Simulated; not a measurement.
**Calculated coordination and ¹⁷O quadrupole coupling for WO₃**

Cell: a COD entry whose atoms were relaxed with PBE, the cell held.

Space group P2_1/c (No. 14); a = 5.2610, b = 5.1280, c = 7.6500 Å, β = 92.05°.

```
site  Wyckoff  site symmetry       x       y       z
   W       4e              1  0.2550  0.2630  0.2863
  O5       4e              1  0.9584  0.0443  0.2083
  O9       4e              1  0.4494  0.9542  0.2084
 O13       4e              1  0.2519  0.3343  0.0077
```

One atom of each set is listed.

Level of theory: DFT, PBE, plane waves and PAW, scalar-relativistic, 420 eV cutoff, Γ-centred 4×4×3 k-points, Fermi–Dirac smearing 0.02 eV.

Q(¹⁷O) = -25.58 mb.

Question: Rank these O sites by |C_Q|, smallest first.
A. O5: 2 W at 1.83–2.00 Å, angle 156°
B. O13: 2 W at 1.77–2.16 Å, angle 154°
C. O9: 2 W at 1.84–1.99 Å, angle 150°

Answer: B (1.58 MHz, η = 0.18), A (2.38 MHz, η = 0.42), C (2.67 MHz, η = 0.12).

At O13 V_zz points along the longer of its two bonds, to W (within 9°). At O5 V_zz points along the shorter of its two bonds, to W (within 9°).

At this cell the principal stresses reach 5 GPa in size with PBE, which can matter for small gradients. Without spin–orbit coupling the gradients at and beside W can be off by some per cent, at some sites by more.

Time and hardware: the run behind this (16 atoms in its input) needed 99 s on one thread of Arm Neoverse V2. Launch command: `dft run input.yaml --threads 1 --pin off --max-ram 3072MiB --backend cpu --events-out ev --progress --plain --runs-dir out`. The host was shared, so the time is rough. The program was a development build.
